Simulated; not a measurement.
Relax this structure to zero stress and force, keeping its symmetry:

```cif
data_structure
_symmetry_space_group_name_H-M 'I4/mcm'
_symmetry_Int_Tables_number 140
_cell_length_a 5.5680
_cell_length_b 5.5680
_cell_length_c 4.7440
_cell_angle_alpha 90.000
_cell_angle_beta 90.000
_cell_angle_gamma 90.000
_cell_volume 147.08
loop_
_atom_site_label
_atom_site_type_symbol
_atom_site_symmetry_multiplicity
_atom_site_Wyckoff_symbol
_atom_site_fract_x
_atom_site_fract_y
_atom_site_fract_z
_atom_site_occupancy
B1 B 4 a 0.00000 0.00000 0.25000 1
W1 W 8 h 0.16920 0.66920 0.00000 1
```

These are results of an electronic-structure code, DFT PBE, scalar-relativistic, plane waves, PAW, not measurements.

Cutoff 420 eV; k points 10×10×10 on the computed 6-atom cell (Γ-centred); Gaussian smearing, width 0.10 eV; no spin polarisation.

Problem. What does it relax to?

Solution. The volume goes up by 0.17 Å³/atom to 12.43 Å³/atom, and the energy falls by 3.3 meV/atom. Final structure:
```xyz
6
Lattice="-2.7900 2.7900 2.3952 2.7900 -2.7900 2.3952 2.7900 2.7900 -2.3952" Properties=species:S:1:pos:R:3 pbc="T T T"
B     0.0000    0.0000    1.1976
B     0.0000    0.0000    3.5928
W     0.9493    3.7393    0.0000
W     1.8407    0.9493    0.0000
W     1.8407   -0.9493    2.3952
W     0.9493    1.8407    2.3952
```

Spin–orbit coupling is left out, which can shift energies with elements as heavy as these.

A run of the PBE cell relaxation behind this (6 atoms in its input) took 40 s on 2 threads of Arm Neoverse V2, with a peak memory of 0.5 GiB. Launch command: `dft run input.yaml --threads 2 --pin off --max-ram 5120MiB --backend cpu --events-out ev --progress --plain --runs-dir out`. The host was shared, and the program was a development build.
